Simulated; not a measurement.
Be: the effect of target pressure

The system is Be.

```
Be
1.0
     2.28530    0.00000    0.00000
    -1.14265    1.97913    0.00000
     0.00000    0.00000    3.58420
Be
2
Cartesian
  1.1427 0.6597 2.6882
  0.0000 1.3194 0.8961
```

Alike in all runs:

| Property | Result |
| --- | --- |
| Program | unnamed code |
| Task | relaxation of cell and atoms |
| Functional | PBEsol |
| Potentials or basis | all-electron LAPW, scalar-relativistic |
| Basis error allowed | 0.001 eV/atom |
| k mesh | 13 × 13 × 8 |
| Occupations | fermi-dirac, width 0.05 eV |
| Spin | no spin polarisation |

Each run relaxes the cell or the atoms first.

```tsv
target pressure	relaxed volume (Å³/atom)
0 GPa	?
5 GPa	7.55
10 GPa	7.30
20 GPa	6.88
30 GPa	6.54
```

**Question.** What does the run with target pressure 0 GPa give?

**Answer.** Relaxed volume 7.84 Å³/atom.

Worked out: In Murnaghan's law V^(-B') rises as a straight line in P. The other rows fit best with B' = 2.8, V0 = 7.84 Å³/atom and B0 = 127 GPa, which gives 7.84 Å³/atom at 0 GPa, against the run's 7.84.

Caveats: the volume moved by over 15 % (some runs).

Time and hardware: 5 timed runs behind this (PBEsol cell relaxation; inputs of 2 atoms) took 20 to 30 s of wall time each (median 24 s), on one thread of Intel Xeon at 2.5 GHz (Skylake/Cascade Lake). The hosts were shared, so the times are rough. The program was a development build.
